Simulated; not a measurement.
The cell is AlBiO3 (R3c) from a database structure; cell and atoms were relaxed with r2SCAN. Space group R3c (No. 161), trigonal; conventional cell a = 5.372 Å, c = 13.357 Å, 11.13 Å³ an atom. Al is surrounded by 6 O at 1.87–1.98 Å; Bi is surrounded by 6 O at 2.29–2.54 Å; O is surrounded by 2 Al at 1.87–1.98 Å and 2 Bi at 2.29–2.54 Å.

```cif
data_structure
_symmetry_space_group_name_H-M 'R3c:H'
_symmetry_Int_Tables_number 161
_cell_length_a 5.3724
_cell_length_b 5.3724
_cell_length_c 13.3566
_cell_angle_alpha 90.000
_cell_angle_beta 90.000
_cell_angle_gamma 120.000
_cell_volume 333.85
loop_
_atom_site_label
_atom_site_type_symbol
_atom_site_symmetry_multiplicity
_atom_site_Wyckoff_symbol
_atom_site_fract_x
_atom_site_fract_y
_atom_site_fract_z
_atom_site_occupancy
Al1 Al 6 a 0.66667 0.33333 0.05490 1
Bi1 Bi 6 a 0.66667 0.33333 0.33077 1
O1 O 18 b 0.87598 0.67783 0.12583 1
```

The questions ask for values computed with a plane-wave code on this geometry. Non-magnetic throughout; all numbers are computed.

Task: What gap does r2SCAN give, and where are the band edges?

Result: The r2SCAN gap is indirect, 3.45 eV (k = (0.104, 0.406, 0.406) to F), below the direct gap of 3.53 eV at F.

Task: How does the gap change from r2SCAN to PBE+SOC (6×6×6)?

Result: With PBE+SOC the valence top lies at k = (0.104, 0.406, 0.406) and the conduction bottom at F, 2.61 eV higher; the smallest vertical gap, at F, is 2.71 eV. The gap differs by -0.84 eV from r2SCAN's.

Task: What does HSE06 give for the gap (4×4×4 mesh)?

Result: With HSE06 the gap is 4.14 eV and direct, at F. The gap differs by +0.69 eV from r2SCAN's.

Task: How does the gap change from r2SCAN to PBE0 (4×4×4)?

Result: With PBE0 the gap is 4.83 eV and direct, at F. The gap differs by +1.38 eV from r2SCAN's.

Only the levels marked +SOC include spin-orbit coupling.

Where an edge lies off the special points, it is a point of the mesh or the k point where a search put PBE's edge or least direct gap, reused for the other functionals, whose own edges may lie a little apart.

Coordinates of k points refer to the reciprocal vectors of the primitive cell of the runs.

The meshes of the hybrids are coarse, so their gaps aren't converged to the digits shown.

PBE's own run along the path (2.99 eV) came before the search for the edges and missed one, so it isn't listed.

Timing: 7 timed runs behind this (inputs of 10 atoms) took 17 s to 6.3 min of wall time each (median 84 s), on 4 threads of Intel Xeon at 2.5 GHz (Skylake/Cascade Lake). Among them: PBE band structure, 17 s; r2SCAN single point, 25 s; PBE relaxation, 84 s; r2SCAN relaxation, 2.5 min; PBE0 single point, 5.4 min; HSE06 single point, 6.3 min. Launch command: `dft run input.yaml --threads 4 --pin off --max-ram 6451MiB --backend cpu --events-out ev --progress --plain --runs-dir out`. Each time covers all that its run computed. The hosts were shared, so the times are rough. The program was a development build.
